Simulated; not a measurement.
## Time and memory for BaZnCO3F2

```yaml
crystal:
  lattice:
    - [4.8523, 0.0, 0.0]
    - [-2.42615, 4.2022150668, 0.0]
    - [0.0, 0.0, 9.854]
  atoms:
    - { symbol: Ba, position: [0.0, 0.0, 0.0] }
    - { symbol: Ba, position: [0.0, 0.0, 0.5] }
    - { symbol: Zn, position: [0.3333333333, 0.6666666667, 0.25] }
    - { symbol: Zn, position: [0.6666666667, 0.3333333333, 0.75] }
    - { symbol: C, position: [0.6666666667, 0.3333333333, 0.25] }
    - { symbol: C, position: [0.3333333333, 0.6666666667, 0.75] }
    - { symbol: O, position: [0.3759, 0.2711, 0.25] }
    - { symbol: O, position: [0.1048, 0.3759, 0.75] }
    - { symbol: O, position: [0.7289, 0.1048, 0.25] }
    - { symbol: O, position: [0.6241, 0.7289, 0.75] }
    - { symbol: O, position: [0.8952, 0.6241, 0.25] }
    - { symbol: O, position: [0.2711, 0.8952, 0.75] }
    - { symbol: F, position: [0.3333333333, 0.6666666667, 0.0472] }
    - { symbol: F, position: [0.6666666667, 0.3333333333, 0.5472] }
    - { symbol: F, position: [0.6666666667, 0.3333333333, 0.9528] }
    - { symbol: F, position: [0.3333333333, 0.6666666667, 0.4528] }
kpoints:
  mp_grid: { grid: [5, 5, 3] }
scf:
  occupations: { method: fermi_dirac, width: 0.02 }
hamiltonian:
  xc: pbe
  pseudopotentials: { kind: paw }
output:
  forces: true
  stress: true
  populations: true
  efg:
    quadrupole_moments_barn: { Ba: 0.236, Zn: 0.122, O: -0.02558 }
    contact_densities: true
relax:
  f_tol: 0.02
  max_steps: 60
```

```sh
dft run input.yaml --threads 1 --pin off --max-ram 2560MiB --backend cpu --events-out ev --progress --plain --runs-dir out
```

It runs on 1 thread of Intel Xeon Platinum 8488C (Sapphire Rapids) (x86_64; 2 cores open to the job, memory cap 2.5 GiB, no GPU), a shared host with a load of 0.2 a core.

Question: Estimate the wall time and the peak memory.

Answer: About 27 s of wall time (27 s of CPU time) and 0.7 GiB. The run holds 116 valence electrons in 74 bands, about 3915 plane waves a k-point and 10 irreducible k-points, and took 23 SCF iterations, over 4 ionic steps. Times on a shared host vary by tens of per cent.
